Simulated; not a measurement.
# Calculated electrostatic potentials at the B nuclei for NaB3H8

Cell: a Materials Project structure (computed, not necessarily an observed phase), atoms as given.

Space group Pmmn:1 (No. 59); a = 4.7139, b = 8.4318, c = 5.9841 Å.

```
site  Wyckoff  site symmetry       x       y       z
  Na       2a            mm2  0.5000  0.5000  0.9498
  B3       2b            mm2  0.0000  0.5000  0.4898
  B5       4e            m..  0.5000  0.8944  0.7676
  H9       4e            m..  0.5000  0.8346  0.5730
 H13       4f            .m.  0.7823  0.5000  0.5976
 H17       8g              1  0.2158  0.6628  0.1565
```

One atom of each set is listed.

The numbers come from a DFT calculation (PBE, plane waves and PAW, scalar-relativistic, 420 eV cutoff, Γ-centred 7×4×6 k-points, Fermi–Dirac smearing 0.05 eV).

The potential at a nucleus is that of all electrons and the other nuclei. A higher potential binds the core electrons more strongly, so differences between sites of one element are the initial-state part of core-level shifts.

Q: Rank the B sites by the potential at the nucleus, lowest first, and give each against the lowest.
A. B3: 4 H at 1.21–1.44 Å, 2 B at 1.78 Å
B. B5: 3 H at 1.21–1.27 Å, 2 B at 1.78 Å; also 2 Na at 3.03 Å

A: B (0.00 V), A (1.07 V).

Time and hardware: the run behind this (24 atoms in its input) took 35 s (wall time) on one thread of Arm Neoverse V2. The command was `dft run input.yaml --threads 1 --pin off --max-ram 2560MiB --backend cpu --events-out ev --progress --plain --runs-dir out`. The host was shared with other jobs. The program was a development build.
